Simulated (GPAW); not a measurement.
Runs of GPAW 26.7.0 on Cu. The structure is tetragonal, space group I4/mmm (No. 139). The conventional cell has a = 2.886 Å, b = 2.886 Å, c = 2.752 Å, α = 90.00°, β = 90.00°, γ = 90.00°. Cu (site symmetry 4/mmm) has 10 Cu at 2.46 to 2.75 Å as nearest neighbours. This isn't the form of Cu at room conditions, which is fcc.

```csv
task,level,potentials or basis,cell,k mesh,cutoff (eV),maxiter,band path,band points,optimizer,fmax,gap on the mesh (eV),pressure (GPa),V0 of scaled cells (Å³/atom),relaxed volume (Å³/atom),B0 (GPa)
band structure,PBEsol,"PAW data sets generated in the run's folder for this functional, pw",as given,13 × 13 × 13,600,150,"GXMGZPNZ1M,XP",100,-,-,-,0.7,-,-,-
relaxation of cell and atoms,PBEsol+D4,"PAW data sets generated in the run's folder for this functional, pw",relaxed,13 × 13 × 13,600,150,-,-,BFGS,0.02 eV/Å,none,0.1,-,11.21,-
Fermi surface,r2SCAN,"GPAW PAW data sets (gpaw-data 1.2.1), pw",as given,13 × 13 × 13,600,150,-,-,-,-,none,2.1,-,-,-
relaxation of cell and atoms,PBEsol+D3(BJ)+ATM,"PAW data sets generated in the run's folder for this functional, pw",relaxed,13 × 13 × 13,600,150,-,-,BFGS,0.02 eV/Å,none,0.1,-,(a),-
equation of state,PBEsol,"PAW data sets generated in the run's folder for this functional, pw",as given,13 × 13 × 13,600,150,-,-,-,-,-,-,11.52,-,160
single point,LDA,"the program's PAW data sets (release 1.2.1) made for this functional, pw",as given,11 × 11 × 11,500,120,-,-,-,-,none,-7.6,-,-,-
relaxation of cell and atoms,PBEsol,"PAW data sets generated in the run's folder for this functional, pw",relaxed,13 × 13 × 13,600,150,-,-,BFGS,0.02 eV/Å,none,0.0,-,11.50,-
phonons,LDA,"PAW data sets generated in the run's folder for this functional, pw",as given,11 × 11 × 11,510,150,"GXMGZPNZ1M,XP",-,-,-,none,(d),-,-,-
relaxation of cell and atoms,PBEsol+D3(BJ),"PAW data sets generated in the run's folder for this functional, pw",relaxed,13 × 13 × 13,600,150,-,-,BFGS,0.02 eV/Å,none,0.0,-,10.99,-
equation of state,LDA,"the program's PAW data sets (release 1.2.1) made for this functional, pw",as given,13 × 13 × 13,600,150,-,-,-,-,-,-,(c),-,183
band structure,LDA,"the program's PAW data sets (release 1.2.1) made for this functional, pw",as given,13 × 13 × 13,600,150,"GXMGZPNZ1M,XP",100,-,-,-,-6.5,-,-,-
relaxation of cell and atoms,PBEsol+D3,"PAW data sets generated in the run's folder for this functional, pw",relaxed,13 × 13 × 13,600,150,-,-,BFGS,0.02 eV/Å,none,0.0,-,(b),-
```

Alike in all rows: no spin polarisation; smearing fermi-dirac 0.05 eV.

Q: Fill in the values left out.

A: (a) 11.12; (b) 10.98; (c) 11.04; (d) -7.1.

Caveats: with this Cu data set, volumes or pressures lay over 1.5 % or 2 GPa off other programs in two to four cells of ten; the real-space grid changes only in steps as the cell moves (some runs); pairwise dispersion overbinds metals, which lowers pressure and volume (some runs); the cell was scaled at fixed shape and fractional positions, which overstates the stiffness of a crystal with free parameters, most of all of layers and chains (some runs); the cutoff is short for stress and forces, so pressures can be off by a GPa or more (some runs); the PAW data sets were made with another functional, which shifts forces and pressure a little (some runs); the cell is more than 3 GPa from zero pressure, which shifts response properties (some runs).

A k mesh can miss the band edges.

A gap of «none» marks a metal or a gap under the smearing width.

Not every run made on this cell is shown here.

Cost: 12 timed runs behind this took 21 s to 5.6 min of wall time each (median 92 s), on one thread of various AMD EPYC, Arm Neoverse and Intel Xeon processors. Of these: LDA single point, 21 s; PBEsol band structure, 27 s; PBEsol+D4 cell relaxation, 90 s; PBEsol+D3 cell relaxation, 95 s; PBEsol equation of state, 2.2 min; LDA phonon run, 5.6 min. The times give a sense of scale, and aren't a controlled comparison. The hosts were shared with other jobs.
